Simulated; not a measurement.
LiPd, 2 atoms in the cell. The typed cell holds 2 atoms: a = 2.767 Å, b = 2.767 Å, c = 4.131 Å, α = 90.00°, β = 90.00°, γ = 120.00°.  The cell isn't the ideal one: atoms moved at random, drawn with an rms of 0.02 Å.

| Property | Result |
| --- | --- |
| Program | unnamed code |
| Task | electrostatic potential |
| Functional | RPBE |
| Potentials or basis | built-in PAW |
| Cutoff | 420 eV (not typed: the program's choice for these potentials) |
| k mesh | 11 × 11 × 7 |
| Occupations | tetrahedron |
| Spin | no spin polarisation |

Potentials or basis: built-in PAW.

The run is started by

```bash
$ dft run input.yaml --threads 2 --pin off --max-ram 5632MiB --backend cpu --events-out ev --progress --plain --runs-dir out
```

Hardware: 2 threads of Intel(R) Xeon(R) Processor @ 2.50GHz (Skylake/Cascade Lake) (shared host).

Estimate the wall time of this run.

It took 17 s on 2 threads of Intel(R) Xeon(R) Processor @ 2.50GHz (Skylake/Cascade Lake), on a shared host, peak memory 0.5 GiB. Counts: scf iterations 7, plane waves 553, k points 424, bands 15.
